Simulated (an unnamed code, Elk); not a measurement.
# Changing the Hamiltonian for CaO

```
CELL_PARAMETERS angstrom
0.00000 2.44900 2.44900
2.44900 0.00000 2.44900
2.44900 2.44900 0.00000
ATOMIC_POSITIONS crystal
Ca 0.00000 0.00000 0.00000
O 0.50000 0.50000 0.50000
```

Atom numbers follow the list: Ca1, O2.

The cell comes from COD entry 9006719, which wasn't checked; take it as a given geometry. It was measured hot, at 1427 K.

Theory: DFT, PBE, all-electron APW+lo, Dirac cores, scalar-relativistic bands in Elk 11.2.3 with local patches.

Settings: a Γ-centred 10×10×10 k mesh, Fermi–Dirac smearing of 0.0272 eV, R·Kmax = 8 on the mean sphere radius, lmax = 10, no spin polarisation; local orbitals for empty d or f shells were added to the species files; the unnamed code's LAPW agrees with Elk's plain run of this crystal within 0.15 eV in the gap (where the two part, Elk's levels and gaps are left out).

Sphere radii are held at Ca 2.40, O 1.80 bohr in all runs.

```
                      run  gap on the k mesh (eV)  sphere charge Ca1 (e)  sphere charge O2 (e)
               base (PBE)                    3.67                 18.240                 7.661
        functional revPBE                    3.75                 18.239                 7.673
   spin-orbit coupling on                    3.66                 18.240                 7.661
TB-mBJ exchange potential                    5.15                 18.213                 7.864
```

TB-mBJ is a potential without an energy functional, made for band gaps.

Wall time with 2 atoms in the input: unnamed code, 3.4 s, on one thread of Arm Neoverse N1 or Arm Neoverse V1 (where recorded). Some hosts were shared with other jobs. The unnamed code was a development build.
